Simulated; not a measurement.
**KMnF₃: course of a relaxation**

Method: DFT r2SCAN+U, scalar-relativistic, plane waves, PAW. Settings: 500 eV cutoff, 6×6×6 k-mesh, Gaussian smearing of 0.02 eV, collinear spin, U_eff Mn 3.9 eV on d shells.

What was changed in KCoF3: Co → Mn on all its sites, cell and atoms relaxed.

With moments and this functional the run may sit in a state above the lowest one.

Command:

```bash
dft run input.yaml --threads 1 --pin off --max-ram 2560MiB --backend cpu --events-out ev --progress --plain --runs-dir out
```

Input:

```yaml
crystal:
  lattice:
    - [4.1151918688, 0.0, 0.0]
    - [0.0, 4.1151918688, 0.0]
    - [0.0, 0.0, 4.1151918688]
  atoms:
    - { symbol: K, position: [0.0, 0.0, 0.0] }
    - { symbol: Mn, position: [0.5, 0.5, 0.5], spin: 4.65 }
    - { symbol: F, position: [0.0, 0.5, 0.5] }
    - { symbol: F, position: [0.5, 0.0, 0.5] }
    - { symbol: F, position: [0.5, 0.5, 0.0] }
basis:
  ecutwfc: 500
kpoints:
  mp_grid: { grid: [6, 6, 6] }
hamiltonian:
  xc: r2scan
  hubbard: { sites: [{ species: Mn, l: d, u_eff: 3.9 }] }
scf:
  occupations: { method: gaussian, width: 0.02 }
output:
  forces: true
  stress: true
  eigenvalues: true
  populations: true
  write_density: true
  write_potential: true
  elf: true
  volumetric_format: npy
magnetization:
  spin_polarized: true
relax:
  adjacent_minimum: "off"
  f_tol: 0.01
  max_steps: 60
  cell: { stress_tol: 0.1 }
```

F is the free energy. Steps run on the plane waves of an earlier cell, but the last one, and at times one on the way, on a freshly chosen basis, so a repeated geometry can differ a little in energy.

Steps:

```
step F − F(1) (eV) largest force component (eV/Å) V (Å³/atom) P (GPa)
   1         0.0000                           0.000       13.938     5.53
   2        -0.0672                           0.000       14.560     1.80
   3        -0.0758                           0.000       14.882     0.20
   4        -0.0757                           0.000       14.923     0.00
   5        -0.0791                           0.000       14.923    -0.03
```

Relaxed structure:

```
CELL_PARAMETERS angstrom
4.20993 0.00000 0.00000
0.00000 4.20993 0.00000
0.00000 0.00000 4.20993
ATOMIC_POSITIONS crystal
K 0.00000 0.00000 0.00000
Mn 0.50000 0.50000 0.50000
F 0.00000 0.50000 0.50000
F 0.50000 0.00000 0.50000
F 0.50000 0.50000 0.00000
```

It takes space group Pm-3m (No. 221, cubic). The conventional cell has a = 4.210 Å, b = 4.210 Å, c = 4.210 Å, α = 90.00°, β = 90.00°, γ = 90.00°. Around K (site symmetry m-3m) lie 12 F at 2.98 Å. Around Mn (site symmetry m-3m) lie 6 F at 2.10 Å. F (site symmetry 4/mmm) is surrounded by 2 Mn at 2.10 Å.

The run converged. The run took 84 s on 1 thread of Arm Neoverse V1 (shared host), peak memory 0.61 GiB.